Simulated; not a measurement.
**Li: pressure against volume**

An exercise on one series of results from a longer session: the logs are not shown, and one member is left open.

This is Li in the hcp structure; at room conditions it is bcc.

Computed with an electronic-structure code (DFT r²SCAN, scalar-relativistic, unless a step's input says otherwise).

## The structure to begin with

The structure is hexagonal, space group P6_3/mmc (No. 194). The conventional cell has a = 3.015 Å, b = 3.015 Å, c = 5.108 Å, α = 90.00°, β = 90.00°, γ = 120.00°. Around Li (site symmetry -6m2) lie 12 Li at 3.01 to 3.09 Å.

Coordinates:

```xyz
2
Lattice="3.0148 0.0000 0.0000 -1.5074 2.6109 0.0000 0.0000 0.0000 5.1083" Properties=species:S:1:pos:R:3 pbc="T T T"
Li    0.0000    1.7406    1.2771
Li    1.5074    0.8703    3.8312
```

Structure from a Materials Project entry, not relaxed further.

Atoms are numbered in the order of the input: Li1, Li2.

Set-up of the first run:

The input, input.yaml:

```yaml
crystal:
  lattice:
    - [2.9537762113, 0.0, 0.0]
    - [-1.4768881056, 2.558045236, 0.0]
    - [0.0, 0.0, 5.0049285501]
  atoms:
    - { symbol: Li, position: [0.3333333333, 0.6666666667, 0.25] }
    - { symbol: Li, position: [0.6666666667, 0.3333333333, 0.75] }
kpoints:
  mp_grid: { grid: [14, 14, 7] }
scf:
  occupations: { method: fermi_dirac, width: 0.05 }
hamiltonian:
  xc: r2scan
  pseudopotentials: { kind: all_electron, lapw: { basis_error: 0.001 } }
output:
  forces: true
  stress: true
  eigenvalues: true
```

The run is started by

```console
$ dft run input.yaml --threads 1 --pin off --max-ram 2048MiB --backend cpu --events-out ev --progress --plain --runs-dir out
```

Steps of the session up to this table: Volume × 0.9405, LAPW; Volume × 0.9405, PAW; Volume × 0.9405, crystal datasets; Volume × 0.98, LAPW; Volume × 0.98, PAW; Volume × 1.02, LAPW; Volume × 1.02, PAW; Volume × 1.06, LAPW; Volume × 1.06, PAW; Volume × 1.06, crystal datasets.

One of the session's tables, all rows but one given; the rest of the session is left out.

It belongs to the step «Fits». 

| method | volume (Å³/atom) | pressure (GPa) |
| --- | --- | --- |
| LAPW | 18.908 | 1.61 |
| LAPW | 19.702 | 0.91 |
| LAPW | 20.105 | 0.60 |
| LAPW | 20.507 | 0.31 |
| LAPW | 21.311 | -0.20 |
| PAW | 18.908 | 1.60 |
| PAW | 19.702 | 0.90 |
| PAW | 20.105 | 0.58 |
| PAW | 20.507 | ? |
| PAW | 21.311 | -0.21 |
| crystal datasets | 18.908 | 1.60 |
| crystal datasets | 20.105 | 0.59 |
| crystal datasets | 21.311 | -0.20 |

Q: Estimate the row for PAW, 20.507 from the others.

The run gave: pressure (GPa): 0.30. In the column «pressure (GPa)» it lies between crystal datasets, 21.311 (-0.20) and LAPW, 20.507 (0.31).

Caveats from the session: Shape and positions are held, so a fully relaxed modulus can be lower. Warnings in the runs' records: crystal datasets made.

Time and hardware: 13 timed runs behind this (inputs of 2 atoms) took 1.4 s to 3.5 min of wall time each (median 1.9 s), on one thread of Intel Xeon 6975P-C (Granite Rapids). The hosts were shared, and the program was a development build.
